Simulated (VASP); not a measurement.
# YbH3 (Fm-3m) in VASP: convergence with k mesh

Aim: find how far k mesh must go before the results for YbH3 settle, at PBEsol. This setting moves, with any that are tied to it; all else stays.

Program: VASP 6.6.1. These are calculated values, not measurements. Logs are shortened: lines on timing, memory, paths and dates and some standing lists are left out, and cuts for length are marked.

### 1 The crystal as given

Symmetry: Fm-3m, No. 225, cubic system. Conventional cell: a = 5.210 Å, b = 5.210 Å, c = 5.210 Å, α = 90.00°, β = 90.00°, γ = 90.00°. Yb (site symmetry m-3m) has 8 H at 2.26 Å as nearest neighbours. Around H (site symmetry m-3m) lie 8 H at 2.26 Å. H (site symmetry -43m) is surrounded by 4 Yb at 2.26 Å and 4 H at 2.26 Å.

The cell comes from a database or a generator and needn't be the stable form of this composition.

### 2 With k mesh 2 × 2 × 2

File INCAR:

```
PREC = Accurate
ENCUT = 520
EDIFF = 1E-7
ISMEAR = 0
SIGMA = 0.02
LREAL = F
LASPH = T
NELM = 150
ALGO = Normal
ISIF = 2
LWAVE = F
LCHARG = F
ISPIN = 2
MAGMOM = 1 0 0 0
LORBIT = 11
LMAXMIX = 6
GGA = PS
NBANDS = 26
```

File KPOINTS:

```
Automatic mesh
0
Gamma
  2 2 2
```

File POSCAR:

```
YbH3
1.0
    0.0000000000      2.6049710000      2.6049710000
    2.6049710000      0.0000000000      2.6049710000
    2.6049710000      2.6049710000      0.0000000000
Yb H
1 3
Direct
    0.0000000000      0.0000000000      0.0000000000
    0.5000000000      0.5000000000      0.5000000000
    0.2500000000      0.2500000000      0.2500000000
    0.7500000000      0.7500000000      0.7500000000
```

Potentials or basis: VASP PAW PBE potentials, release 64 (Yb, H).

Command:

```console
$ cat potpaw_PBE.64/Yb/POTCAR potpaw_PBE.64/H/POTCAR > POTCAR
$ mpirun -np 1 vasp_std > vasp.out
```

Wall time 30 s (1 thread of AMD EPYC 7R43 (Zen 3), shared host); peak memory 0.14 GiB.

What came out:

```
Free energy                                           : -15.1107 eV
Pressure                                              : -0.7 GPa
Band gap on the k mesh                                : none (metal or under the smearing width)
Net moment                                            : 0.50 μB per cell
Site moments                                          : Yb +0.20; H +0.08, +0.04 μB
Valence electrons inside the program's atomic spheres : Yb 22.11; H 0.47, 0.55
```

### 3 With k mesh 3 × 3 × 3

INCAR is that of step 2.

File KPOINTS:

```
Automatic mesh
0
Gamma
  3 3 3
```

POSCAR is that of step 2.

Potentials or basis: VASP PAW PBE potentials, release 64 (Yb, H).

Command:

```console
$ cat potpaw_PBE.64/Yb/POTCAR potpaw_PBE.64/H/POTCAR > POTCAR
$ mpirun -np 1 vasp_std > vasp.out
```

It took 47 s on 1 thread of AMD EPYC 7R43 (Zen 3), shared host; peak memory 0.15 GiB.

Results:

```yaml
Free_energy: -15.8052 eV
Pressure: -8.9 GPa
Band_gap_on_the_k_mesh: none (metal or under the smearing width)
Net_moment: 0.26 μB per cell
Site_moments: Yb +0.25; H +0.00, -0.00 μB
Valence_electrons_inside_the_program's_atomic_spheres: Yb 22.09; H 0.45, 0.53
```

### 4 With k mesh 4 × 4 × 4

INCAR is that of step 3.

File KPOINTS:

```
Automatic mesh
0
Gamma
  4 4 4
```

POSCAR is that of step 3.

Command:

```console
$ cat potpaw_PBE.64/Yb/POTCAR potpaw_PBE.64/H/POTCAR > POTCAR
$ mpirun -np 1 vasp_std > vasp.out
```

It took 74 s on 1 thread of AMD EPYC 7R43 (Zen 3), shared host; peak memory 0.15 GiB.

Results:

```
Free energy                                           : -15.6714 eV
Pressure                                              : -9.2 GPa
Band gap on the k mesh                                : none (metal or under the smearing width)
Net moment                                            : 0.38 μB per cell
Site moments                                          : Yb +0.36; H +0.00 μB
Valence electrons inside the program's atomic spheres : Yb 22.06; H 0.45, 0.53
```

### 5 With k mesh 5 × 5 × 5

INCAR is that of step 4.

File KPOINTS:

```
Automatic mesh
0
Gamma
  5 5 5
```

POSCAR is that of step 4.

Command:

```console
$ cat potpaw_PBE.64/Yb/POTCAR potpaw_PBE.64/H/POTCAR > POTCAR
$ mpirun -np 1 vasp_std > vasp.out
```

It took 65 s on 1 thread of AMD EPYC 7R43 (Zen 3), shared host; peak memory 0.15 GiB.

Results:

| Item | Value |
| --- | --- |
| Free energy | -15.6253 eV |
| Pressure | -9.3 GPa |
| Band gap on the k mesh | none (metal or under the smearing width) |
| Net moment | 0.42 μB per cell |
| Site moments | Yb +0.36; H +0.01 μB |
| Valence electrons inside the program's atomic spheres | Yb 22.06; H 0.45, 0.53 |

### 6 With k mesh 6 × 6 × 6

INCAR is that of step 5.

File KPOINTS:

```
Automatic mesh
0
Gamma
  6 6 6
```

POSCAR is that of step 5.

Potentials or basis: VASP PAW PBE potentials, release 64 (Yb, H).

Command:

```console
$ cat potpaw_PBE.64/Yb/POTCAR potpaw_PBE.64/H/POTCAR > POTCAR
$ mpirun -np 1 vasp_std > vasp.out
```

Wall time 84 s (1 thread of AMD EPYC 7R43 (Zen 3), shared host); peak memory 0.16 GiB.

Results:

| Item | Value |
| --- | --- |
| Free energy | -15.6332 eV |
| Pressure | -9.1 GPa |
| Band gap on the k mesh | none (metal or under the smearing width) |
| Net moment | -0.17 μB per cell |
| Site moments | Yb -0.14; H -0.01, -0.00 μB |
| Valence electrons inside the program's atomic spheres | Yb 22.07; H 0.45, 0.53 |

### 7 With k mesh 8 × 8 × 8

INCAR is that of step 6.

File KPOINTS:

```
Automatic mesh
0
Gamma
  8 8 8
```

POSCAR is that of step 6.

Command:

```console
$ cat potpaw_PBE.64/Yb/POTCAR potpaw_PBE.64/H/POTCAR > POTCAR
$ mpirun -np 1 vasp_std > vasp.out
```

It took 2.5 min on 1 thread of AMD EPYC 7R43 (Zen 3), shared host; peak memory 0.18 GiB.

What came out:

```yaml
Free_energy: -15.6483 eV
Pressure: -9.3 GPa
Band_gap_on_the_k_mesh: none (metal or under the smearing width)
Net_moment: -0.13 μB per cell
Site_moments: Yb -0.12; H -0.00 μB
Valence_electrons_inside_the_program's_atomic_spheres: Yb 22.07; H 0.45, 0.53
```

### 8 With k mesh 10 × 10 × 10

INCAR is that of step 7.

File KPOINTS:

```
Automatic mesh
0
Gamma
  10 10 10
```

POSCAR is that of step 7.

Command:

```console
$ cat potpaw_PBE.64/Yb/POTCAR potpaw_PBE.64/H/POTCAR > POTCAR
$ mpirun -np 1 vasp_std > vasp.out
```

Wall time 5.4 min (1 thread of AMD EPYC 7R43 (Zen 3), shared host); peak memory 0.19 GiB.

Results:

```yaml
Free_energy: -15.6453 eV
Pressure: -9.1 GPa
Band_gap_on_the_k_mesh: none (metal or under the smearing width)
Net_moment: 0.00 μB per cell
Valence_electrons_inside_the_program's_atomic_spheres: Yb 22.08; H 0.45, 0.53
```

### 9 With k mesh 12 × 12 × 12

INCAR is that of step 8.

File KPOINTS:

```
Automatic mesh
0
Gamma
  12 12 12
```

POSCAR is that of step 8.

Potentials or basis: VASP PAW PBE potentials, release 64 (Yb, H).

Command:

```console
$ cat potpaw_PBE.64/Yb/POTCAR potpaw_PBE.64/H/POTCAR > POTCAR
$ mpirun -np 1 vasp_std > vasp.out
```

Wall time 5.9 min (1 thread of AMD EPYC 7R43 (Zen 3), shared host); peak memory 0.23 GiB.

Results:

```
Free energy                                           : -15.6480 eV
Pressure                                              : -9.4 GPa
Band gap on the k mesh                                : none (metal or under the smearing width)
Net moment                                            : 0.00 μB per cell
Valence electrons inside the program's atomic spheres : Yb 22.08; H 0.45, 0.53
```

### 10 With k mesh 14 × 14 × 14

INCAR is that of step 9.

File KPOINTS:

```
Automatic mesh
0
Gamma
  14 14 14
```

POSCAR is that of step 9.

Potentials or basis: VASP PAW PBE potentials, release 64 (Yb, H).

Command:

```console
$ cat potpaw_PBE.64/Yb/POTCAR potpaw_PBE.64/H/POTCAR > POTCAR
$ mpirun -np 1 vasp_std > vasp.out
```

OUTCAR:

```text
PREC = Accurate
   ENCUT = 520
   EDIFF = 1E-7
   ISMEAR = 0
   LREAL = F
   LASPH = T
   NELM = 150
   ISIF = 2
   ISPIN = 2
   LORBIT = 11
   GGA = PS

 ion  position               nearest neighbor table
   1  0.000  0.000  0.000-   4 2.26   4 2.26   4 2.26   3 2.26   4 2.26   3 2.26   3 2.26   3 2.26

   2  0.500  0.500  0.500-
   3  0.250  0.250  0.250-   1 2.26   1 2.26   1 2.26   1 2.26
   4  0.750  0.750  0.750-   1 2.26   1 2.26   1 2.26   1 2.26

  LATTYP: Found a face centered cubic cell.
 ALAT       =     5.2099420000

  Lattice vectors:

 A1 = (   0.0000000000,   2.6049710000,   2.6049710000)
 A2 = (   2.6049710000,   0.0000000000,   2.6049710000)
 A3 = (   2.6049710000,   2.6049710000,   0.0000000000)

Analysis of symmetry for initial positions (statically):
=====================================================================
 Subroutine PRICEL returns:
 Original cell was already a primitive cell.

 Routine SETGRP: Setting up the symmetry group for a
 face centered cubic supercell.

 Subroutine GETGRP returns: Found 48 space group operations
 (whereof 48 operations were pure point group operations)
 out of a pool of 48 trial point group operations.

The static configuration has the point symmetry O_h .

Analysis of symmetry for dynamics (positions and initial velocities):
=====================================================================
 Subroutine PRICEL returns:
 Original cell was already a primitive cell.

 Routine SETGRP: Setting up the symmetry group for a
 face centered cubic supercell.

 Subroutine GETGRP returns: Found 48 space group operations
 (whereof 48 operations were pure point group operations)
 out of a pool of 48 trial point group operations.

The dynamic configuration has the point symmetry O_h .

Analysis of structural, dynamic, and magnetic symmetry:
=====================================================================
 Subroutine PRICEL returns:
 Original cell was already a primitive cell.

 Routine SETGRP: Setting up the symmetry group for a
 face centered cubic supercell.

 Subroutine GETGRP returns: Found 48 space group operations
 (whereof 48 operations were pure point group operations)
 out of a pool of 48 trial point group operations.

The overall configuration has the point symmetry O_h .

 Subroutine INISYM returns: Found 48 space group operations
 (whereof 48 operations are pure point group operations),
 and found     1 'primitive' translations

[... 120 lines left out ...]
  Fermi-wavevector in a.u.,A,eV,Ry     =   1.496407  2.827800 30.466645  2.239235
  Thomas-Fermi vector in A             =   2.608428
   LORBIT       =     11    0 simple, 1 ext, 2 COOP (PROOUT), +10 PAW based schemes
   GGA     = PS    functional components
   LHFCALC =     F    Hartree Fock is set to
   AEXX    =    0.0000 exact exchange contribution
   IVDW    =     0    specifies the selected vdW correction
   LEPSILON=     F    determine dielectric tensor
   LRPA    =     F    only Hartree local field effects (RPA)
 spin polarized calculation
 Gauss-broadening in eV      SIGMA  =   0.02
  energy-cutoff  :      520.00
  volume of cell :       35.35
 maximum number of plane-waves:       967
   NGX = 13   NGY = 13   NGZ = 13

 number of electron      27.0000013 magnetization      -0.0089600

 number of electron      27.0000013 magnetization       0.0841780

 Free energy of the ion-electron system (eV)
  ---------------------------------------------------
  ext. energy  EPLUGINS =         0.00000000
  ---------------------------------------------------
  free energy    TOTEN  =       -15.64580441 eV

  energy without entropy =      -15.64541825  energy(sigma->0) =      -15.64561133

 E-fermi :   1.3186     XC(G=0): -11.0653

 val. band max:        1.3013116947   @ k =   0.5000   0.2143   0.0714
 cond. band min:       1.3208606093   @ k =   0.4286   0.2143   0.0000
 fundamental gap:      0.0195489147
 Fermi energy:         1.3185674196

 spin component 1

 k-point     1 :       0.0000    0.0000    0.0000
  band No.  band energies     occupation
      1     -49.7637      1.00000
      2     -21.7911      1.00000
      3     -21.7911      1.00000
      4     -21.7911      1.00000
      5      -7.2023      1.00000
      6      -0.0543      1.00000
[... 661 lines left out ...]
     24      17.9442      0.00000
     25      19.2000      0.00000

 [... further k-points ...]

 spin component 2

 k-point     1 :       0.0000    0.0000    0.0000
  band No.  band energies     occupation
      1     -49.7314      1.00000
      2     -21.7680      1.00000
      3     -21.7680      1.00000
      4     -21.7680      1.00000
      5      -7.1949      1.00000
      6      -0.0080      1.00000
[... 661 lines left out ...]
     24      17.9544      0.00000
     25      19.2088      0.00000

 [... further k-points ...]

 [bands above 25 left out]

------------------------ aborting loop because EDIFF is reached ----------------------------------------

  FORCE on cell =-STRESS in cart. coord.  units (eV):
  Direction    XX          YY          ZZ          XY          YZ          ZX
  --------------------------------------------------------------------------------------
  -------------------------------------------------------------------------------------
  Total       -1.9612026     -1.9612026     -1.9612026      0.0000000      0.0000000     -0.0000000
  in kB      -88.8780199    -88.8780199    -88.8780199      0.0000000      0.0000000     -0.0000000
  external PRESSURE =     -88.8780199 kB  Pullay stress =       0.0000000 kB

 VOLUME and BASIS-vectors are now :
 -----------------------------------------------------------------------------
  energy-cutoff  :      520.00
  volume of cell :       35.35
      direct lattice vectors                 reciprocal lattice vectors
     0.000000000  2.604971000  2.604971000    -0.191940716  0.191940716  0.191940716
     2.604971000  0.000000000  2.604971000     0.191940716 -0.191940716  0.191940716
     2.604971000  2.604971000  0.000000000     0.191940716  0.191940716 -0.191940716

 POSITION                                       TOTAL-FORCE (eV/Angst)
 -----------------------------------------------------------------------------------
      0.00000      0.00000      0.00000        -0.000000     -0.000000     -0.000000
      2.60497      2.60497      2.60497        -0.000000     -0.000000     -0.000000
      1.30249      1.30249      1.30249        -0.000000      0.000000     -0.000000
      3.90746      3.90746      3.90746         0.000000      0.000000      0.000000
 -----------------------------------------------------------------------------------
    total drift:                               -0.000000      0.000000      0.000000

  FREE ENERGIE OF THE ION-ELECTRON SYSTEM (eV)
  ---------------------------------------------------
  free  energy   TOTEN  =       -15.6458044138 eV

  energy  without entropy=      -15.6454182508  energy(sigma->0) =      -15.64561133

 total charge

# of ion       s       p       d       f       tot
--------------------------------------------------
    1        2.111   6.047   0.488  13.428  22.075
    2        0.439   0.006   0.000   0.000   0.445
    3        0.526   0.006   0.000   0.000   0.532
    4        0.526   0.006   0.000   0.000   0.532
--------------------------------------------------
tot          3.603   6.065   0.488  13.428  23.584

 magnetization (x)

# of ion       s       p       d       f       tot
--------------------------------------------------
    1        0.000  -0.001   0.003   0.074   0.076
    2        0.001   0.000   0.000   0.000   0.001
    3        0.001   0.000   0.000   0.000   0.001
    4        0.001   0.000   0.000   0.000   0.001
--------------------------------------------------
tot          0.002  -0.000   0.003   0.074   0.078
```

Wall time 15 min (1 thread of AMD EPYC 7R43 (Zen 3), shared host); peak memory 0.26 GiB.

Results:

```
Free energy                                           : -15.6458 eV
Pressure                                              : -8.9 GPa
Band gap on the k mesh                                : none (metal or under the smearing width)
Net moment                                            : 0.08 μB per cell
Site moments                                          : Yb +0.08; H +0.00 μB
Valence electrons inside the program's atomic spheres : Yb 22.07; H 0.45, 0.53
```

### 11 Summary

```
      k mesh  energy less the tightest run, at zero smearing (meV/atom)  pressure (GPa)  largest site moment (μB)  SCF cycles  CPU time (s)  peak memory (GiB)
   2 × 2 × 2                                                     133.75           -0.68                      0.20          19            29               0.14
   3 × 3 × 3                                                     -39.77           -8.85                      0.25          22            46               0.15
   4 × 4 × 4                                                      -6.18           -9.21                      0.36          26            74               0.15
   5 × 5 × 5                                                       5.21           -9.33                      0.36          21            64               0.15
   6 × 6 × 6                                                       3.24           -9.12                      0.14          22            83               0.16
   8 × 8 × 8                                                      -0.59           -9.26                      0.12          22           150               0.18
10 × 10 × 10                                                       0.08           -9.13                      0.00          22           320               0.19
12 × 12 × 12                                                      -0.55           -9.36                      0.00          20           350               0.23
14 × 14 × 14                                                       0.00           -8.89                      0.08          25           870               0.26
```

Against the tightest run, the energy stays within 1 meV/atom from 8 × 8 × 8 on. Not settled before the last step: the pressure (to 0.1 GPa), the largest site moment (to 0.02 μB). Meshes of other sizes hit other points, so gaps and Fermi surfaces needn't settle smoothly. The tightest run that finished is the yardstick and may itself not be fully converged.

Caveats: the PAW data sets were made with another functional, which shifts forces and pressure a little; spin-orbit coupling is left out, which moves the levels of the heavy elements; without U or exact exchange the f levels are misplaced, which can close gaps and shift moments and volumes.
